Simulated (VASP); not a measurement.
# MgPd3 (Pm-3m) in VASP: a series of runs, part 2 of 2

VASP 6.6.1. Earlier steps stand in the parts before.

## 3. Relaxation of cell and atoms, PBE

This run uses another cell than the first one, of 15.24 Å³/atom, 0.975 times its volume.

Input file INCAR:

```
SYSTEM = MgPd3
  PREC = Accurate
  ENCUT = 600
  EDIFF = 1E-7
  ISMEAR = 0
  SIGMA = 0.1
  LREAL = .False.
  LASPH = .True.
  NELM = 100
  ALGO = Fast
  ISIF = 3
  LWAVE = .False.
  LCHARG = .False.
  GGA = PE
  IBRION = 2
  NSW = 100
  EDIFFG = -0.005
```

Input file KPOINTS:

```
regular mesh
0
Gamma
  10 10 10
  0 0 0
```

Input file POSCAR:

```
MgPd3
1.0
    3.9360329500      0.0000000000      0.0000000000
    0.0000000000      3.9360329500      0.0000000000
    0.0000000000      0.0000000000      3.9360329500
Mg Pd
1 3
Direct
    0.0000000000      0.0000000000      0.0000000000
    0.0000000000      0.5000000000      0.5000000000
    0.5000000000      0.5000000000      0.0000000000
    0.5000000000      0.0000000000      0.5000000000
```

Potentials or basis: VASP PAW PBE potentials, release 64 (Mg, Pd).

Started as:

```bash
> cat potpaw_PBE.64/Mg/POTCAR potpaw_PBE.64/Pd/POTCAR > POTCAR
> mpirun -np 1 vasp_std > vasp.out
```

OUTCAR:

```text
SYSTEM = MgPd3
   PREC = Accurate
   ENCUT = 600
   EDIFF = 1E-7
   ISMEAR = 0
   LREAL = .False.
   LASPH = .True.
   NELM = 100
   ISIF = 3
   GGA = PE
   IBRION = 2
   NSW = 100
   EDIFFG = -0.005

 ion  position               nearest neighbor table
   1  0.000  0.000  0.000-   2 2.78   3 2.78   4 2.78   2 2.78   4 2.78   2 2.78   3 2.78   2 2.78
                             3 2.78   4 2.78   4 2.78   3 2.78
   2  0.000  0.500  0.500-   1 2.78   3 2.78   4 2.78   1 2.78   3 2.78   1 2.78   4 2.78   1 2.78
                             3 2.78   4 2.78   3 2.78   4 2.78
   3  0.500  0.500  0.000-   1 2.78   2 2.78   4 2.78   2 2.78   4 2.78   1 2.78   4 2.78   4 2.78
                             1 2.78   2 2.78   2 2.78   1 2.78
   4  0.500  0.000  0.500-   1 2.78   2 2.78   3 2.78   1 2.78   3 2.78   2 2.78   3 2.78   3 2.78
                             1 2.78   2 2.78   1 2.78   2 2.78

  LATTYP: Found a simple cubic cell.
 ALAT       =     3.9360329500

  Lattice vectors:

 A1 = (   3.9360329500,   0.0000000000,   0.0000000000)
 A2 = (   0.0000000000,   3.9360329500,   0.0000000000)
 A3 = (   0.0000000000,   0.0000000000,   3.9360329500)

Analysis of symmetry for initial positions (statically):
=====================================================================
 Subroutine PRICEL returns:
 Original cell was already a primitive cell.

 Routine SETGRP: Setting up the symmetry group for a
 simple cubic supercell.

 Subroutine GETGRP returns: Found 48 space group operations
 (whereof 48 operations were pure point group operations)
 out of a pool of 48 trial point group operations.

The static configuration has the point symmetry O_h .

Analysis of symmetry for dynamics (positions and initial velocities):
=====================================================================
 Subroutine PRICEL returns:
 Original cell was already a primitive cell.

 Routine SETGRP: Setting up the symmetry group for a
 simple cubic supercell.

 Subroutine GETGRP returns: Found 48 space group operations
 (whereof 48 operations were pure point group operations)
 out of a pool of 48 trial point group operations.

[... 137 lines left out ...]
 RMM-DIIS sequential band-by-band and
 Gauss-broadening in eV      SIGMA  =   0.10
  energy-cutoff  :      600.00
  volume of cell :       60.98
 maximum number of plane-waves:      2052
 NGX is ok and might be reduce to    32
   NGX = 15   NGY = 15   NGZ = 15

--------------------------------------- Ionic step        1  -------------------------------------------

 number of electron      32.0000010 magnetization

 Free energy of the ion-electron system (eV)
  ---------------------------------------------------
  ext. energy  EPLUGINS =         0.00000000
  ---------------------------------------------------
  free energy    TOTEN  =       -19.05413824 eV

  energy without entropy =      -19.03471247  energy(sigma->0) =      -19.04442535

------------------------ aborting loop because EDIFF is reached ----------------------------------------

  FORCE on cell =-STRESS in cart. coord.  units (eV):
  Direction    XX          YY          ZZ          XY          YZ          ZX
  --------------------------------------------------------------------------------------
  -------------------------------------------------------------------------------------
  Total        1.2512361      1.2512361      1.2512361      0.0000000     -0.0000000      0.0000000
  in kB       32.8755992     32.8755992     32.8755992      0.0000000     -0.0000000      0.0000000
  external PRESSURE =      32.8755992 kB  Pullay stress =       0.0000000 kB
[... 63 lines left out ...]
--------------------------------------- Ionic step        3  -------------------------------------------

 number of electron      32.0000009 magnetization

 Free energy of the ion-electron system (eV)
  ---------------------------------------------------
  ext. energy  EPLUGINS =         0.00000000
  ---------------------------------------------------
  free energy    TOTEN  =       -19.06880382 eV

  energy without entropy =      -19.04955891  energy(sigma->0) =      -19.05918137

 E-fermi :   7.7286     XC(G=0): -12.0232

 val. band max:        7.7225660495   @ k =   0.1000   0.0000   0.0000
 cond. band min:       7.7307605740   @ k =   0.3000   0.3000   0.3000
 fundamental gap:      0.0081945245
 Fermi energy:         7.7286450086

 k-point     1 :       0.0000    0.0000    0.0000
  band No.  band energies     occupation
      1       0.6928      2.00000
      2       2.7459      2.00000
      3       3.6074      2.00000
      4       3.6074      2.00000
      5       3.6074      2.00000
      6       3.6791      2.00000
[... 541 lines left out ...]
     19      11.8840      0.00000
     20      15.6447      0.00000

 [... further k-points ...]

------------------------ aborting loop because EDIFF is reached ----------------------------------------

  FORCE on cell =-STRESS in cart. coord.  units (eV):
  Direction    XX          YY          ZZ          XY          YZ          ZX
  --------------------------------------------------------------------------------------
  -------------------------------------------------------------------------------------
  Total       -0.0004098     -0.0004098     -0.0004098     -0.0000000      0.0000000     -0.0000000
  in kB       -0.0105137     -0.0105137     -0.0105137     -0.0000000      0.0000000     -0.0000000
  external PRESSURE =      -0.0105137 kB  Pullay stress =       0.0000000 kB
[... 19 lines left out ...]
  FREE ENERGIE OF THE ION-ELECTRON SYSTEM (eV)
  ---------------------------------------------------
  free  energy   TOTEN  =       -19.0688038199 eV

  energy  without entropy=      -19.0495589104  energy(sigma->0) =      -19.05918137

 reached required accuracy - stopping structural energy minimisation
```

Wall time 68 s (1 thread of Intel Xeon 6975P-C (Granite Rapids), shared host); peak memory 0.24 GiB.

Results:

* Free energy: -19.0688 eV
* Relaxed volume: 15.61 Å³/atom
* Relaxed cell: a = 3.967 Å, b = 3.967 Å, c = 3.967 Å, α = 90.00°, β = 90.00°, γ = 90.00°
* Space group after relaxing (to 0.05 Å): Pm-3m (No. 221)
* Energy gained by relaxing: 3.7 meV/atom
* Ionic steps: 3
* Pressure after relaxing: 0.0 GPa
* Band gap on the k mesh: none (metal or under the smearing width)

Step by step:
| step | energy change (eV) | largest force (eV/Å) | pressure (GPa) | volume (Å³) |
| --- | --- | --- | --- | --- |
| 1 | 0.0000 | 0.0000 | 3.29 | 60.98 |
| 2 | -0.0036 | 0.0000 | -2.61 | 63.78 |
| 3 | -0.0147 | 0.0000 | 0.00 | 62.45 |

Final structure:
```
Mg Pd
1.0
     3.96743    0.00000    0.00000
     0.00000    3.96743    0.00000
     0.00000    0.00000    3.96743
Mg Pd
1 3
Direct
  0.00000 0.00000 0.00000
  0.00000 0.50000 0.50000
  0.50000 0.50000 0.00000
  0.50000 0.00000 0.50000
```

## 4. Single point, PBE

Input file INCAR:

```
ALGO = Fast ; EDIFF = 1E-6
ENCUT = 520 ; GGA = PE
ISIF = 2 ; ISMEAR = 0
LASPH = True ; LCHARG = True
LELF = True ; LREAL = False
LVHAR = True ; LWAVE = False
NBANDS = 24 ; NELM = 100
PREC = Accurate ; SIGMA = 0.1
```

Input file KPOINTS:

```
k-points
0
Gamma
  10 10 10
```

Input file POSCAR:

```
MgPd3
1.0
    3.9699961708      0.0000000000      0.0000000000
    0.0000000000      3.9699961708      0.0000000000
    0.0000000000      0.0000000000      3.9699961708
Mg Pd
1 3
Direct
    0.0000000000      0.0000000000      0.0000000000
    0.0000000000      0.5000000000      0.5000000000
    0.5000000000      0.5000000000      0.0000000000
    0.5000000000      0.0000000000      0.5000000000
```

Started as:

```bash
> cat potpaw_PBE.64/Mg/POTCAR potpaw_PBE.64/Pd/POTCAR > POTCAR
> mpirun -np 1 vasp_std > vasp.out
```

Run time: 31 s. Hardware: 1 thread of Intel Xeon 6975P-C (Granite Rapids), shared host; peak memory 0.21 GiB.

The run converged. Its results:

| Item | Value |
| --- | --- |
| Free energy | -19.0694 eV |
| Pressure | -0.1 GPa |
| Band gap on the k mesh | none (metal or under the smearing width) |

Levels at points of the mesh, in eV from the Fermi level:
| k point | band 13 | band 14 | band 15 | band 16 | band 17 | band 18 | band 19 | band 20 |
| --- | --- | --- | --- | --- | --- | --- | --- | --- |
| (0.00, 0.00, 0.00) | -0.11 | 0.25 | 0.25 | 0.25 | 2.55 | 2.55 | 2.55 | 7.88 |
| (0.50, 0.00, 0.00) | -1.47 | -1.47 | -1.27 | -0.62 | 0.26 | 6.54 | 6.54 | 7.35 |
| (0.50, 0.50, 0.00) | -1.74 | -1.19 | -1.18 | -0.70 | 0.35 | 1.89 | 1.89 | 9.05 |
| (0.50, 0.50, 0.50) | -0.06 | -0.06 | -0.06 | 0.20 | 0.20 | 0.20 | 1.07 | 5.24 |
